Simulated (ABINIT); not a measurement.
Runs of ABINIT 10.8.3 (patched build) on TaN. It takes space group Fm-3m (No. 225, cubic). The conventional cell has a = 4.423 Å, b = 4.423 Å, c = 4.423 Å, α = 90.00°, β = 90.00°, γ = 90.00°. Ta (site symmetry m-3m) is surrounded by 6 N at 2.21 Å. Around N (site symmetry m-3m) lie 6 Ta at 2.21 Å. The cell comes from a database or a generator and needn't be the stable form of this composition.

```tsv
task	level	potentials or basis	spin	cutoff (eV)	fine-grid cutoff	gap on the mesh (eV)	pressure (GPa)
band structure	SOGGA	JTH PAW PBE v2.0	off	680	1278.94 eV	none	-
band structure	r2SCAN	JTH PAW LDA v2.0	off	816	1414.99 eV	none	(a)
band structure	LDA-PZ	JTH PAW LDA v2.0	SOC, no magnetisation	680	1278.94 eV	none	-
band structure	WC	JTH PAW PBE v2.0	off	707	1306.15 eV	none	-9.0
```

Alike in all rows: cell as given; k mesh 10 × 10 × 10; smearing fermi-dirac 0.05 eV.

Question: Fill in the values left out.

Answer: (a) -4.9.

Caveats: the PAW data sets were made with another functional, which shifts forces and pressure a little (some runs); spin-orbit coupling is left out, which moves the levels of the heavy elements (some runs).

A k mesh can miss the band edges, and rows without SOC leave out spin-orbit coupling on Ta.

A gap of «none» marks a metal or a gap under the smearing width.

Runs at the PBE level aren't shown here.

Wall time of the runs with 2 atoms in the input: WC band structure, 39 s; SOGGA band structure, 71 s; r2SCAN band structure, 2.4 min; LDA-PZ band structure with spin-orbit coupling, 4.3 min. They ran on one thread of Arm Neoverse V2 or Intel Xeon 6975P-C (Granite Rapids). Launch command: `abinit run.abi > log 2>&1`. This isn't a like-for-like benchmark. The hosts were shared with other jobs, which can slow a run.
